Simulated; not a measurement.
What does this script print? It uses an electronic-structure code, Python API.

The script reads `c.extxyz`:
```text
2
Lattice="2.12732031 -1.22828244 0.0 2.12732031 1.22828244 0.0 -1.37906963 0.0 3.50283008" Properties=species:S:1:pos:R:3 pbc="T T T"
C     3.54549998    0.00000000    0.00032590
C    -0.66992899    0.00000000    3.50250418
```

The script, `run_robust.py`:
```python
# -*- coding: utf-8 -*-
'''Stop the SCF of C from a callback once the residual is small.'''

import dft as az

structure = az.Crystal.from_extxyz('c.extxyz')

model = (
    structure.calculation()
    .functional(az.Functional.PBESOL)
    .kpoints(length=20)
    .occupations('Marzari-Vanderbilt', width=150 * az.meV)
)

token = az.CancelToken()


def watch(event):
    if event['event'] == 'scf_iter':
        row = event['data']
        print(f'iteration {row["iter"]:2d}  Harris-Foulkes {row["harris_foulkes_ev"]:.5f} eV  residual {row["dr2_ev"]:.2e} eV')
        if row['dr2_ev'] < 1e-3:
            token.cancel()


try:
    model.session().plan().execute(on_event=watch, cancel=token)
    print('finished before the stop was seen')
except az.CancelledError:
    print('stopped by the token')
```

```console
$ python run_robust.py
DeckWarning: basis.ecutwfc = 420 eV, auto-derived from the records' recommended cutoffs: set by C (normal level)
iteration  1  Harris-Foulkes -493.38394 eV  residual 1.07e-03 eV
iteration  2  Harris-Foulkes -493.38429 eV  residual 1.60e-04 eV
stopped by the token
```
(Warnings from the package without file and line.)

Caveats:
- Total energies depend on the potentials; only differences at equal settings carry meaning. A total without «per atom» is that of the cell as typed.
- Within a few hundredths of an angstrom the cell has the higher group R-3m; the lower one is a small distortion.
- The whole script took 0.7 s on 1 thread of Intel(R) Xeon(R) 6975P-C (Granite Rapids), on a shared host, peak memory 0.34 GiB.

(A comment or docstring line of the script was reworded after the run, the code is as it ran; lines on the test bed's own set-up are left out of the output.)
